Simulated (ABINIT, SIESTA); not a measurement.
Given: the input of a run of ABINIT 10.8.3 (patched build) on BiO. The cell comes from a database or a generator and needn't be the stable form of this composition.

run.abi

```
# Pseudopotentials
pp_dirpath "./"
pseudos "Bi.GGA_PBE-JTH.xml, O.GGA_PBE-JTH.xml"

# Structure
acell 3.8835201396 3.8835201396 3.8835201396 Angstrom
rprim
     0.5149705604     0.2973183917     0.8039944626
    -0.5149705604     0.2973183917     0.8039944626
     0.0000000000    -0.5946367834     0.8039944626
ntypat 2
znucl 83 8
natom 2
typat 1 2
xcart
     0.0000000000     0.0000000000     0.0681167226
     0.0000000000     0.0000000000     2.5078044446 Angstrom

# Plane-wave basis
ecut 625.861884 eV
pawecutdg 45.0
pawxcdev 0

# k points
kptopt 1
ngkpt 8 8 8
nshiftk 1
shiftk 0.0 0.0 0.0

# Exchange and correlation
ixc 11

# Bands and occupations
nband 15
occopt 3
tsmear 0.05 eV

# SCF cycle
nstep 100
tolvrs 1.0e-9

# Output
iomode 3
prtwf 0
prtden 0
prteig 0
prtebands 0
```

Potentials or basis: JTH PAW PBE v2.0.

Launch:

```sh
$ abinit run.abi > log 2>&1
```

**Question.** What does the same run look like in SIESTA 5.4.2? Potentials or basis there: files PseudoDojo sr-pbe-0.4.1-standard, DZP (energy shift 0.003 Ry; two zetas on semicore shells).

**Answer.** As run (cutoffs and basis follow the program's own potentials, and thresholds, step limits or extra output files can differ):

BiO.fdf

```
SystemName                      BiO
SystemLabel                     BiO
NumberOfSpecies                 2
NumberOfAtoms                   2
%block ChemicalSpeciesLabel
  1  83 Bi
  2   8 O
%endblock ChemicalSpeciesLabel

LatticeConstant                 1.0 Ang
%block LatticeVectors
     1.9998985427     1.1546419620     3.1223286876
    -1.9998985427     1.1546419620     3.1223286876
     0.0000000000    -2.3092839240     3.1223286876
%endblock LatticeVectors
AtomicCoordinatesFormat         Fractional
%block AtomicCoordinatesAndAtomicSpecies
     0.0072720000     0.0072720000     0.0072720000  1  Bi
     0.2677280000     0.2677280000     0.2677280000  2  O
%endblock AtomicCoordinatesAndAtomicSpecies

%block kgrid.MonkhorstPack
    8   0   0  0.0
    0   8   0  0.0
    0   0   8  0.0
%endblock kgrid.MonkhorstPack
XC.Functional                   GGA
XC.Authors                      PBE
PAO.BasisSize                   DZP
PAO.EnergyShift                 0.003 Ry
Mesh.Cutoff                     800 Ry
OccupationFunction              FD
ElectronicTemperature           0.05 eV
MaxSCFIterations                120
SCF.MustConverge                false
SCF.Mixer.Method                Pulay
SCF.Mixer.Weight                0.25
SCF.Mixer.History               8
SCF.DM.Tolerance                5.0e-05
SCF.H.Tolerance                 1.0e-03 eV
WriteForces                     true
Charge.Mulliken                 end
Charge.Hirshfeld                end
Charge.Voronoi                  end
SaveRho                         true
SaveElectrostaticPotential      true
%block PAO.Basis
  Bi 4
  n=6 0 2
    5.784 0.000
  n=6 1 2
    8.130 0.000
  n=5 2 2
    3.882 0.000
  n=6 2 1
    8.130
%endblock PAO.Basis
```

Potentials or basis: PseudoDojo 0.4 standard (PBE files), converted to PSML, two zetas on semicore shells, DZP (energy shift 0.003 Ry; two zetas on semicore shells).

Command:

```bash
$ siesta < BiO.fdf > BiO.out 2>&1
```

Both were run:

|  | ABINIT | SIESTA |
| --- | --- | --- |
| Pressure | 0.1 GPa | 2.7 GPa |

Pressure is positive in compression.

Wall times with 2 atoms in the input: PBE single point in ABINIT, 74 s on one thread of AMD EPYC 7R43 (Zen 3). Each time covers all that its run computed. The hosts were shared with other jobs.
